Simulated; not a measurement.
BaPb₂C₂O₆F₂: do the settings matter for the field gradients?

Cell: a computed structure from the Materials Project (it need not be an observed phase), atoms as given.

Space group R-3m:H (No. 166); a = 5.2488, c = 24.0514 Å, γ = 120.00°.

```
site  Wyckoff  site symmetry       x       y       z
  Ba       3a            -3m  0.0000  0.0000  0.0000
  Pb       6c             3m  0.0000  0.0000  0.2166
   C       6c             3m  0.0000  0.0000  0.4298
   O      18h             .m  0.8571  0.1429  0.4306
   F       6c             3m  0.0000  0.0000  0.3098
```

One atom of each set is listed; the run and its k-mesh use a cell of 13 atoms with edges of 8.57, 8.57, 8.57 Å.

Reference run. All values are calculated (DFT, PBE, plane waves and PAW (field gradients read without the response of the frozen cores, which leaves them typically 4 to 6 % off), scalar-relativistic, 420 eV cutoff, Γ-centred 5×5×5 k-points, Fermi–Dirac smearing 0.02 eV), not measured.

Q: The input is changed as follows: `hamiltonian.dispersion`: not typed → d3bjatm. What happens to V_zz (10²¹ V/m²) and η?

A: 

```tsv
site	V_zz reference	η reference	V_zz changed	η changed
Ba	-4.73	0.00	-4.73	0.00
Pb	-15.78	0.00	-15.78	0.00
C	2.55	0.00	2.55	0.00
O	11.03	0.66	11.03	0.66
F	6.09	0.00	6.09	0.00
```

All printed values agree. The dispersion term depends on the positions alone and leaves the density as it is. SCF iterations: 7 and 7.

On the reference run: Spin–orbit coupling is left out, which by the program's warning shifts gradients at and beside heavy atoms such as Pb by some per cent, and by up to a factor of two.

Of two timed runs behind this (inputs of 13 atoms), the shorter needed 5.6 s of wall time and the longer 5.8 s, on one thread of AMD EPYC 9R45 (Zen 5). Launch command: `dft run input.yaml --threads 1 --pin off --max-ram 3072MiB --backend cpu --events-out ev --progress --plain --runs-dir out`. The hosts were shared, and the program was a development build.
